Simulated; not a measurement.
Ge2Pt at several levels of theory

One geometry, relaxed with PBE, and single points on it; plane waves with PAW potentials, scalar-relativistic unless the row names spin-orbit coupling. No spin polarisation. Meshes are on the primitive cell of 6 atoms. Gaps are the least over mesh and band path; pressure is positive in compression. Smearing is Gaussian, 0.10 eV.

```cif
data_structure
_symmetry_space_group_name_H-M 'Pnnm'
_symmetry_Int_Tables_number 58
_cell_length_a 5.8248
_cell_length_b 6.2730
_cell_length_c 2.9981
_cell_angle_alpha 90.000
_cell_angle_beta 90.000
_cell_angle_gamma 90.000
_cell_volume 109.55
loop_
_atom_site_label
_atom_site_type_symbol
_atom_site_symmetry_multiplicity
_atom_site_Wyckoff_symbol
_atom_site_fract_x
_atom_site_fract_y
_atom_site_fract_z
_atom_site_occupancy
Ge1 Ge 4 g 0.16929 0.62766 0.00000 1
Pt1 Pt 2 a 0.00000 0.00000 0.00000 1
```

```
level cutoff (eV) k mesh gap (eV) pressure (GPa) rough cost with bands (core-min)
  PBE          420  6×6×12         0             0.0                               1.7
```

Q: What do r2SCAN, PBE with spin-orbit coupling, PBEsol give on the same cell?

A:
| level | cutoff (eV) | k mesh | gap (eV) | pressure (GPa) | rough cost with bands (core-min) |
| --- | --- | --- | --- | --- | --- |
| r2SCAN | 500 | 6×6×12 | 0 | -3.8 | 2.6 |
| PBE with spin-orbit coupling | 420 | 6×6×12 | 0 | -0.2 | 4 |
| PBEsol | 420 | 6×6×12 | 0 | -5.3 | 1.6 |

Spin-orbit coupling is left out except in a row that names it, which matters for the bands of heavy elements.

Hardware used for the timed runs behind this: one thread of AMD EPYC 9R45 (Zen 5). The hosts were shared with other jobs. The program was a development build.
